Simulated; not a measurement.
Input and command of a plane-wave DFT calculation:

```yaml
crystal:
  lattice:
    - [3.2814178606, 1.8945274852, 7.0157915656]
    - [-3.2814178606, 1.8945274852, 7.0157915656]
    - [0.0, -3.7890549703, 7.0157915656]
  atoms:
    - { symbol: Cd, position: [0.83109134, 0.83109134, 0.83109134] }
    - { symbol: Cd, position: [0.16890866, 0.16890866, 0.16890866] }
    - { symbol: P, position: [0.55374983, 0.55374983, 0.55374983] }
    - { symbol: P, position: [0.44625017, 0.44625017, 0.44625017] }
    - { symbol: Se, position: [0.26207626, 0.59017547, 0.90059371] }
    - { symbol: Se, position: [0.90059371, 0.26207626, 0.59017547] }
    - { symbol: Se, position: [0.59017547, 0.90059371, 0.26207626] }
    - { symbol: Se, position: [0.73792374, 0.40982453, 0.09940629] }
    - { symbol: Se, position: [0.09940629, 0.73792374, 0.40982453] }
    - { symbol: Se, position: [0.40982453, 0.09940629, 0.73792374] }
basis:
  ecutwfc: 420
kpoints:
  mp_grid: { grid: [3, 3, 3] }
hamiltonian:
  xc: pbesol
scf:
  occupations: { method: gaussian, width: 0.1 }
output:
  forces: true
  stress: true
  eigenvalues: true
```

```bash
dft run input.yaml --threads 2 --pin off --max-ram 5120MiB --backend cpu --events-out ev --progress --plain --runs-dir out
```

Processor: AMD EPYC 9R45 96-Core Processor (Zen 5), 2 threads, on a host shared with other jobs.

**Question.** Estimate time, memory and problem size.

**Answer.** About 1.5 s on 2 threads of AMD EPYC 9R45 96-Core Processor (Zen 5) (shared host), peak memory 0.73 GiB. It solves 88 bands at 6 k points (the mesh reduced by the symmetry that the task leaves, which can be less than the crystal's) with about 5093 plane waves, in 8 SCF iterations.
